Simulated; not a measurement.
**NbIr: varying the input**

Aim: change settings of a sound input for NbIr at random, sound and unsound, see how each run ends, and step back from each failure until it runs.

Computed with an electronic-structure code (DFT PBE, scalar-relativistic, plane waves, PAW for the reference; the trials change it, as their inputs show, unless a step's input says otherwise).

4 further runs of the same task are left out: 1 for a known fault of the program, 1 that didn't finish, 2 set aside as unsound or not needed.

### 1 The starting structure

It takes space group P4/mmm (No. 123, tetragonal). Conventional cell: a = 2.848 Å, b = 2.848 Å, c = 3.863 Å, α = 90.00°, β = 90.00°, γ = 90.00°. Nb (site symmetry 4/mmm) has 8 Ir at 2.79 Å and 4 Nb at 2.85 Å as nearest neighbours. Ir (site symmetry 4/mmm) is surrounded by 8 Nb at 2.79 Å and 4 Ir at 2.85 Å.

As a file:

```cif
data_structure
_symmetry_space_group_name_H-M 'P4/mmm'
_symmetry_Int_Tables_number 123
_cell_length_a 2.8480
_cell_length_b 2.8480
_cell_length_c 3.8630
_cell_angle_alpha 90.000
_cell_angle_beta 90.000
_cell_angle_gamma 90.000
_cell_volume 31.33
loop_
_atom_site_label
_atom_site_type_symbol
_atom_site_symmetry_multiplicity
_atom_site_Wyckoff_symbol
_atom_site_fract_x
_atom_site_fract_y
_atom_site_fract_z
_atom_site_occupancy
Nb1 Nb 1 d 0.50000 0.50000 0.50000 1
Ir1 Ir 1 a 0.00000 0.00000 0.00000 1
```

The structure comes from the Crystallography Open Database; it is used as listed.

### 2 The reference input

input.yaml reads:

```yaml
crystal:
  lattice:
    - [2.848, 0.0, 0.0]
    - [0.0, 2.848, 0.0]
    - [0.0, 0.0, 3.863]
  atoms:
    - { symbol: Nb, position: [0.5, 0.5, 0.5] }
    - { symbol: Ir, position: [0.0, 0.0, 0.0] }
basis:
  ecutwfc: 420
kpoints:
  mp_grid: { grid: [6, 6, 4] }
hamiltonian:
  xc: pbe
scf:
  occupations: { method: gaussian, width: 0.1 }
output:
  forces: true
  stress: true
  eigenvalues: true
```

It was run beforehand and gave: -8244.3123 eV/atom at zero smearing, pressure 7.58 GPa, largest force 0.000 eV/Å, no gap on the mesh, in 6 SCF cycles and 4.3 s.

The inputs are trials, many of them unsound on purpose. Their numbers show the effect of the settings and aren't properties of the material. Energies are extrapolated to zero smearing. Many trials also carry a cap on SCF cycles, which stays when other changes are undone.

### 3 Trial 1

Changes to input.yaml since step 2:

```diff
@@ -15,3 +15,3 @@
 scf:
-  occupations: { method: gaussian, width: 0.1 }
+  occupations: { method: fermi_dirac, width: "1000 K" }
 output:
@@ -20 +20,3 @@
   eigenvalues: true
+magnetization:
+  spin_polarized: true
```

Run with:

```
dft run input.yaml --threads 1 --pin off --max-ram 1331MiB --backend cpu --events-out ev --progress --plain --runs-dir out
```

Standard output, shortened:

```text
Warning: RAYON_NUM_THREADS=1 ignored (pool sized by the plan → 1); use --threads N
band count auto-derived: 22 (N_el = 30.0; filled up to band 15; 19 by the electrons, moments and atoms)
[...]
Pseudopotentials: kind: paw
Pseudopotential: Nb, paw, valence charge 13, recommended cutoff 420 eV (normal), Nb.paw
Pseudopotential: Ir, paw, valence charge 17, recommended cutoff 420 eV (normal), Ir.paw
Functional definition: PBE
[...]
Crystal: 2 atoms, lattice volume = 31.333 Å³
Basis set: ecut = 420 eV, 625 PW (Γ), exchange–correlation on 40×40×54 points (8 copies of the dense FFT grid, shifted against one another)
Bands: 22, of which v1, the nominal top of the filled ones, is band 15 counted from 1 (14 counted from 0)
Symmetry: 16 space group operations
Space group: P4/mmm (ITA 123), of the structure as read, at distance tolerance 3.2e-5 Å
k-points: 30 of 144
[...]
SCF iter   1: F=—  HF=-16489.240947 eV  |F-HF|=—  |Δ(HF+E_count)|=         —  Δρ=4.07e-2 (↑4.07e-2 ↓4.07e-2)  dr2=2.09e0  dr2_m=0.00e0  M=0.000 μB ∫|m|=0.000 μB  β_m=0.30  ethr=3.10e-3  ⟨swp⟩=4.4  Hψ=2670  notcnv=0  defer=5
[...]
SCF iter  13: F=-16488.646089 eV  HF=-16488.646089 eV  |F-HF|=1.84e-9  |Δ(HF+E_count)|=   3.84e-8  Δρ=1.66e-6 (↑1.66e-6 ↓1.66e-6)  dr2=2.68e-9  dr2_m=0.00e0  M=0.000 μB ∫|m|=0.000 μB  ethr=3.33e-10  ⟨swp⟩=6.6  Hψ=2252  notcnv=0
[...]
SCF converged after 13 iterations
Magnetization: 0.0000 μB (15.0000 up, 15.0000 down)
Absolute magnetization: 0.0000 μB (∫|ρ↑−ρ↓|)
Spin contamination: 0.0000 ħ² per cell (⟨S²⟩ above its minimum at these occupations)
Per-site moments (μB) at R_I (Å): [(0.0, 1.151033502190124), (0.0, 1.151033502190124)]
Free energy (F): -16488.646089 eV
[...]
E sigma→0 (E₀):  -16488.623672 eV
Entropy (-TS):   -0.044834 eV (-22.417 meV/atom)
Fermi energy:    21.948618 eV
[...]
--- Forces (eV/Å), atoms counted from 1 ---
  atom   1  Nb    -0.00000000    -0.00000000     0.00000000
  atom   2  Ir    -0.00000000    -0.00000000     0.00000000
[...]
--- Stress (GPa, compression-positive) ---
        6.972236       0.000000       0.000000
        0.000000       6.972236       0.000000
        0.000000       0.000000       8.682503
  P = ⅓ Tr σ = 7.5423 GPa (75.423 kbar)
--- Band table (eV; the first three rows and the last of 60) ---
  k-point 0 ↑: bands = ["-70.1421", "-32.9784", "-27.0558", "-26.9003", "-26.9003", "-9.0987", "-8.5313", "-8.5313", "13.3613", "15.9498", "16.3539", "19.5954", "19.5954", "20.9050", "21.5653", "23.3610", "25.6899", "26.3266", "26.3512", "26.3512", "33.3749", "33.3749"]
[...]
```

It took 8.9 s on 1 thread of an x86-64 CPU, shared host; peak memory 0.32 GiB.

The run converges in 13 SCF iterations on 30 irreducible k-points: energy 0.42 meV per atom above the reference, pressure 7.54 GPa, no gap on the mesh, cell moment 0.00 μB. It warns that no starting moments were given; that the state wasn't tested for a lower one.

### 4 Trial 2

Changes to input.yaml since step 2:

```diff
@@ -9,5 +9,6 @@
 basis:
-  ecutwfc: 420
+  ecutwfc: 470
 kpoints:
   mp_grid: { grid: [6, 6, 4] }
+  band_path: { path: [[0, 0, 0], [0.5, 0, 0], [0.5, 0.5, 0.5]], npoints: 4 }
 hamiltonian:
@@ -18,3 +19,3 @@
   forces: true
-  stress: true
+  stress: false
   eigenvalues: true
```

Run with:

```
dft run input.yaml --threads 1 --pin off --max-ram 1331MiB --backend cpu --events-out ev --progress --plain --runs-dir out
```

Standard output, shortened:

```text
[...]
NSCF: frozen V_eff on 9 k-points
SCF converged after 6 iterations
Free energy (F): -16488.630814 eV
[...]
E sigma→0 (E₀):  -16488.626619 eV
Entropy (-TS):   -0.008390 eV (-4.195 meV/atom)
Fermi energy:    21.974705 eV
[...]
--- Forces (eV/Å), atoms counted from 1 ---
  atom   1  Nb     0.00000000    -0.00000000     0.00000000
  atom   2  Ir    -0.00000000     0.00000000     0.00000000
[...]
--- Band table (eV; the first three rows and the last of 30) ---
  k-point 0: bands = ["-70.1465", "-32.9845", "-27.0615", "-26.9005", "-26.9005", "-9.1090", "-8.5337", "-8.5337", "13.3606", "15.9474", "16.3563", "19.5943", "19.5943", "20.9072", "21.5662", "23.3565", "25.6887", "26.3268", "26.3471"]
[...]
```

It took 5.9 s on 1 thread of an x86-64 CPU, shared host; peak memory 0.31 GiB.

The run converges in 6 SCF iterations on 30 irreducible k-points: energy 1.06 meV per atom below the reference, no gap on the mesh.

### 5 Trial 3

Changes to input.yaml since step 2:

```diff
@@ -9,3 +9,4 @@
 basis:
-  ecutwfc: 420
+  ecutwfc: "19 Ha"
+  precision: f64
 kpoints:
```

Run with:

```
dft run input.yaml --threads 1 --pin off --max-ram 1331MiB --backend cpu --events-out ev --progress --plain --runs-dir out
```

Standard output, shortened:

```text
Warning: RAYON_NUM_THREADS=1 ignored (pool sized by the plan → 1); use --threads N
[...]
Pseudopotentials: kind: paw
Pseudopotential: Nb, paw, valence charge 13, recommended cutoff 420 eV (normal), Nb.paw
Pseudopotential: Ir, paw, valence charge 17, recommended cutoff 420 eV (normal), Ir.paw
Functional definition: PBE
[...]
Crystal: 2 atoms, lattice volume = 31.333 Å³
Basis set: ecut = 517.016338673772 eV, 839 PW (Γ), exchange–correlation on 48×48×60 points (8 copies of the dense FFT grid, shifted against one another)
Bands: 19, of which v1, the nominal top of the filled ones, is band 15 counted from 1 (14 counted from 0)
Symmetry: 16 space group operations
Space group: P4/mmm (ITA 123), of the structure as read, at distance tolerance 3.2e-5 Å
k-points: 30 of 144
[...]
SCF iter   1: F=—  HF=-16488.632842 eV  |F-HF|=—  |Δ(HF+E_count)|=         —  Δρ=6.03e-3  dr2=9.23e-3  ethr=1.77e-3  ⟨swp⟩=4.4  Hψ=2279  notcnv=0
[...]
SCF iter   6: F=-16488.631901 eV  HF=-16488.631901 eV  |F-HF|=9.46e-11  |Δ(HF+E_count)|=   2.64e-9  Δρ=4.03e-6  dr2=2.00e-9  ethr=2.89e-10  ⟨swp⟩=2.6  Hψ=2181  notcnv=0
[...]
SCF converged after 6 iterations
Free energy (F): -16488.631901 eV
[...]
E sigma→0 (E₀):  -16488.627708 eV
Entropy (-TS):   -0.008386 eV (-4.193 meV/atom)
Fermi energy:    21.974629 eV
[...]
--- Forces (eV/Å), atoms counted from 1 ---
  atom   1  Nb     0.00000000    -0.00000000     0.00000000
  atom   2  Ir     0.00000000     0.00000000     0.00000000
[...]
--- Stress (GPa, compression-positive) ---
        7.075334       0.000000       0.000000
        0.000000       7.075334       0.000000
        0.000000       0.000000       8.550338
  P = ⅓ Tr σ = 7.5670 GPa (75.670 kbar)
--- Band table (eV; the first three rows and the last of 30) ---
  k-point 0: bands = ["-70.1479", "-32.9848", "-27.0620", "-26.9010", "-26.9010", "-9.1090", "-8.5337", "-8.5337", "13.3604", "15.9474", "16.3562", "19.5942", "19.5942", "20.9071", "21.5661", "23.3565", "25.6883", "26.3268", "26.3470"]
[...]
```

Run time: 5.9 s. Hardware: 1 thread of an x86-64 CPU, shared host; peak memory 0.32 GiB.

The run converges in 6 SCF iterations on 30 irreducible k-points: energy 1.60 meV per atom below the reference, pressure 7.57 GPa, no gap on the mesh.

### 6 Trial 4

Changes to input.yaml since step 2:

```diff
@@ -14,4 +14,6 @@
   xc: pbe
+  hubbard: { sites: [{ species: Nb, l: d, u: 3.2, j: 0.35 }] }
 scf:
   occupations: { method: gaussian, width: 0.1 }
+  convergence: { dr2_threshold: "1e-4 eV" }
 output:
```

Run with:

```
dft run input.yaml --threads 1 --pin off --max-ram 1331MiB --backend cpu --events-out ev --progress --plain --runs-dir out
```

Standard output, shortened:

```text
Warning: scf.convergence.dr2_threshold = 1e-4 eV is looser than this run's default, which is 1e-7 eV or tighter. The error in the forces grows as the threshold's square root, so leave the key out unless less accurate forces are enough
Warning: output.stress: scf.convergence.dr2_threshold = 1e-4 eV is looser than the 2e-10 eV advised for a printed stress (1e-10 eV for each atom of the cell: 2). What an SCF threshold leaves in a stress goes as its square root, and in the free energy as the threshold itself, and one [...]
Warning: RAYON_NUM_THREADS=1 ignored (pool sized by the plan → 1); use --threads N
Nb: projections on atomic orbitals take those of the free atom [Ar 3d10] 4s2 4p6 4d4 5s1, of charge +0.00 (hamiltonian.pseudopotentials.projection_atoms); the dataset's partial waves leave at most 4.9e-6 of an orbital's norm unspanned inside its sphere
Ir: projections on atomic orbitals take those of the free atom [Kr 4d10 4f14] 5s2 5p6 5d7 6s2, of charge +0.00 (hamiltonian.pseudopotentials.projection_atoms); the dataset's partial waves leave at most 8.4e-5 of an orbital's norm unspanned inside its sphere
[...]
Pseudopotentials: kind: paw
[...]
SCF iter   7: F=-16485.195039 eV  HF=-16485.195038 eV  |F-HF|=6.43e-7  |Δ(HF+E_count)|=   3.32e-6  Δρ=7.22e-5  dr2=5.58e-7  ethr=1.44e-7  ⟨swp⟩=5.0  Hψ=2138  notcnv=0
[...]
SCF converged after 7 iterations
Free energy (F): -16485.195039 eV
[...]
E sigma→0 (E₀):  -16485.193564 eV
Entropy (-TS):   -0.002950 eV (-1.475 meV/atom)
Fermi energy:    22.055974 eV
[...]
--- DFT+U+J on-site energies (Liechtenstein; fll double counting; per corrected site; eV) ---
  site 0 (l=d): U=3.2000  J=0.3500  Tr N=4.2604  E_int=24.794816  E_dc=21.382335  E_U=3.412480
--- Forces (eV/Å), atoms counted from 1 ---
  atom   1  Nb     0.00000000     0.00000000     0.00000000
  atom   2  Ir    -0.00000000    -0.00000000     0.00000000
[...]
--- Stress (GPa, compression-positive) ---
        8.702355       0.000000       0.000000
        0.000000       8.702355       0.000000
        0.000000       0.000000       9.812767
  P = ⅓ Tr σ = 9.0725 GPa (90.725 kbar)
--- Band table (eV; the first three rows and the last of 30) ---
  k-point 0: bands = ["-70.0560", "-33.0833", "-26.9804", "-26.8173", "-26.8173", "-9.2176", "-8.6211", "-8.6211", "13.3784", "16.1303", "16.3837", "19.6495", "19.6495", "20.8704", "21.6542", "23.6163", "25.6898", "26.3711", "26.3711"]
[...]
Occupation matrices written to <dir>
```

Wall time 11 s (1 thread of an x86-64 CPU, shared host); peak memory 0.32 GiB.

The run converges in 7 SCF iterations on 30 irreducible k-points: pressure 9.07 GPa, no gap on the mesh. It warns that the count of filled bands differs between k-points; that the SCF threshold is loose for the forces; that the typed SCF threshold is loose for the stress. Under a U the state reached may not be the lowest.

### 7 Trial 5

input.yaml reads:

```yaml
crystal:
  lattice:
    - [2.848, 0.0, 0.0]
    - [0.0, 2.848, 0.0]
    - [0.0, 0.0, 3.863]
  atoms:
    - { symbol: Nb, position: [0.5, 0.5, 0.5], spin: 4.0 }
    - { symbol: Ir, position: [0.0, 0.0, 0.0], spin: 4.0 }
basis:
  ecutwfc: 420
kpoints:
  mp_grid: { grid: [6, 6, 4] }
hamiltonian:
  xc: pbe
scf:
  occupations: { method: gaussian, width: 0.1 }
  lower_state_search: "off"
  mixing: { algorithm: broyden, ndim: 4, preconditioner: ldos }
  initial_density: { chi_scale: 0, normalization: atom }
  max_iter: 51
output:
  forces: true
  stress: true
  eigenvalues: true
  populations: true
magnetization:
  spin_polarized: false
```

Run with:

```
dft run input.yaml --threads 1 --pin off --max-ram 1331MiB --backend cpu --events-out ev --progress --plain --runs-dir out
```

Standard output:

```text
Error: inconsistent input (magnetization.spin_polarized): false but per-atom `spin:`, `per_species`, `initial_magnetization`, `magnetic_field`, or `spin_locking` is set
```

Wall time 0.11 s (1 thread, shared host); peak memory 0.05 GiB.

The program refuses the input.

### 8 Trial 5, with the spin settings set back

input.yaml reads:

```yaml
crystal:
  lattice:
    - [2.848, 0.0, 0.0]
    - [0.0, 2.848, 0.0]
    - [0.0, 0.0, 3.863]
  atoms:
    - { symbol: Nb, position: [0.5, 0.5, 0.5] }
    - { symbol: Ir, position: [0.0, 0.0, 0.0] }
basis:
  ecutwfc: 420
kpoints:
  mp_grid: { grid: [6, 6, 4] }
hamiltonian:
  xc: pbe
scf:
  occupations: { method: gaussian, width: 0.1 }
  mixing: { algorithm: broyden, ndim: 4, preconditioner: ldos }
  initial_density: { chi_scale: 0, normalization: atom }
  max_iter: 51
output:
  forces: true
  stress: true
  eigenvalues: true
```

Run with:

```
dft run input.yaml --threads 1 --pin off --max-ram 1331MiB --backend cpu --events-out ev --progress --plain --runs-dir out
```

Standard output, shortened:

```text
[...]
SCF converged after 9 iterations
Stability not checked: this state was not tested for a lower state beside it, because the mixer in use, unlike msr1, does not test its closes by its own steps (another_mixer; see scf.mixing.algorithm and scf.lower_state_search)
Free energy (F): -16488.628704 eV
[...]
E sigma→0 (E₀):  -16488.624505 eV
Entropy (-TS):   -0.008398 eV (-4.199 meV/atom)
Fermi energy:    21.974851 eV
[...]
--- Forces (eV/Å), atoms counted from 1 ---
  atom   1  Nb     0.00000000     0.00000000     0.00000000
  atom   2  Ir    -0.00000000     0.00000000     0.00000000
[...]
--- Stress (GPa, compression-positive) ---
        7.083287       0.000000       0.000000
        0.000000       7.083287       0.000000
        0.000000       0.000000       8.562857
  P = ⅓ Tr σ = 7.5765 GPa (75.765 kbar)
--- Band table (eV; the first three rows and the last of 30) ---
  k-point 0: bands = ["-70.1434", "-32.9839", "-27.0605", "-26.8994", "-26.8994", "-9.1087", "-8.5335", "-8.5335", "13.3610", "15.9475", "16.3562", "19.5942", "19.5942", "20.9071", "21.5662", "23.3565", "25.6892", "26.3268", "26.3471"]
[...]
```

Run time: 5.9 s. Hardware: 1 thread of an x86-64 CPU, shared host; peak memory 0.29 GiB.

The run converges in 9 SCF iterations on 30 irreducible k-points: the reference's energy to 0.01 meV per atom, pressure 7.58 GPa, no gap on the mesh.

### 9 Trial 6

input.yaml reads:

```yaml
crystal:
  lattice:
    - [2.848, 0.0, 0.0]
    - [0.0, 2.848, 0.0]
    - [0.0, 0.0, 3.863]
  atoms:
    - { symbol: Nb, position: [0.5, 0.5, 0.5], spin: 2.0 }
    - { symbol: Ir, position: [0.0, 0.0, 0.0], spin: 2.0 }
basis:
  ecutwfc: 180
kpoints:
  mp_grid: { grid: [6, 6, 4] }
hamiltonian:
  xc: revpbe
scf:
  occupations: { method: tetrahedron_uncorrected }
  lower_state_search: "off"
  n_extra_bands: 20
output:
  forces: true
  stress: true
  eigenvalues: true
  populations: true
magnetization:
  spin_polarized: true
```

Run with:

```
dft run input.yaml --threads 1 --pin off --max-ram 1331MiB --backend cpu --events-out ev --progress --plain --runs-dir out
```

Standard output, shortened:

```text
Warning: basis.ecutwfc = 180 eV is below the records' recommended 420 eV, and the density's cutoff is lower with it unless basis.ecutrho_ratio is high enough to keep the records' density cutoff: compare with a run at a higher cutoff
Warning: RAYON_NUM_THREADS=1 ignored (pool sized by the plan → 1); use --threads N
scf.n_extra_bands = 20 over 15 filled bands (N_el = 30.0): the run solves 35 bands
[...]
Pseudopotentials: kind: paw
Pseudopotential: Nb, paw, valence charge 13, recommended cutoff 420 eV (normal), Nb.paw
Pseudopotential: Ir, paw, valence charge 17, recommended cutoff 420 eV (normal), Ir.paw
Functional definition: revPBE
[...]
Crystal: 2 atoms, lattice volume = 31.333 Å³
Basis set: ecut = 180 eV, 165 PW (Γ), exchange–correlation on 30×30×36 points (8 copies of the dense FFT grid, shifted against one another)
Bands: 35, of which v1, the nominal top of the filled ones, is band 15 counted from 1 (14 counted from 0)
Symmetry: 16 space group operations
Space group: P4/mmm (ITA 123), of the structure as read, at distance tolerance 3.2e-5 Å
Magnetic group: BNS 123.339 (UNI 999), of the structure as read, at distance tolerance 3.2e-5 Å
[...]
WARN: the starting moments were not kept: the SCF closed with an absolute magnetisation of 6.6e-6 μB, where they sum to 4 μB in size (2 sites). That is at most 0.1 of that sum. Measured as dr2_m measures the in/out step, that magnetisation stands 5.9e-12 eV from none, at or under the [...]
SCF converged after 17 iterations
Magnetization: -0.0000 μB (15.0000 up, 15.0000 down)
Absolute magnetization: 0.0000 μB (∫|ρ↑−ρ↓|, with the PAW one-centre terms)
Spin contamination: 0.0000 ħ² per cell (⟨S²⟩ above its minimum at these occupations)
Per-site moments (μB) at R_I (Å): [(7.226850322127564e-7, 1.151033502190124), (-2.085868242851908e-6, 1.151033502190124)]
Free energy (F): -16478.948430 eV
[...]
E sigma→0 (E₀):  -16478.948430 eV
Entropy (-TS):   -0.007518 eV (-3.759 meV/atom)
Fermi energy:    22.166440 eV
[...]
--- Forces (eV/Å), atoms counted from 1 ---
  atom   1  Nb     0.00000000     0.00000000     0.00000000
  atom   2  Ir    -0.00000000     0.00000000     0.00000000
[...]
--- Stress (GPa, compression-positive) ---
        0.825307       0.000000       0.000000
        0.000000       0.825307       0.000000
        0.000000       0.000000     -12.642586
  P = ⅓ Tr σ = -3.6640 GPa (-36.640 kbar)
--- Band table (eV; the first three rows and the last of 60) ---
[...]
--- Löwdin populations: 2 sites ---
  site symbol       q [e]    m [muB]
     0     Nb     13.0043     0.0000
     1     Ir     16.8144    -0.0000
  spilling = 0.006046 (of n_electrons = 30.000000)
```

Run time: 12 s. Hardware: 1 thread of an x86-64 CPU, shared host; peak memory 0.29 GiB.

The run converges in 17 SCF iterations on 30 irreducible k-points: pressure -3.66 GPa, no gap on the mesh, cell moment 0.00 μB. It warns that the cutoff lies under the recommended one; that the starting moments were lost.

### 10 Summary of the trials

```
trial                                                                                   keys drawn  first outcome           set back  last run, energy against the reference (per atom)  its CPU time
    1                                                           the occupations, the spin settings      converged               none                                           0.42 meV         5.1 s
    2                                         the wavefunction cutoff, the outputs asked, the task      converged               none                                          -1.06 meV         3.4 s
    3                                          the wavefunction cutoff, the grid and accuracy keys      converged               none                                          -1.60 meV         3.1 s
    4                                                             the Hubbard term, the SCF limits      converged               none                                                n/a         6.5 s
    5                                                                the mixing, the spin settings        refused  the spin settings                                           0.00 meV           3 s
    6  the band count, the wavefunction cutoff, the occupations, the spin settings, the functional      converged               none                                                n/a         6.2 s
```

Of the 6 drawn inputs in this table 5 converged at once. Energies (at zero smearing) are compared only where functional, U, dispersion, potentials, charge, fields and number of atoms are the reference's. The inputs are trials, many of them unsound on purpose. Their numbers show the effect of the settings and aren't properties of the material.
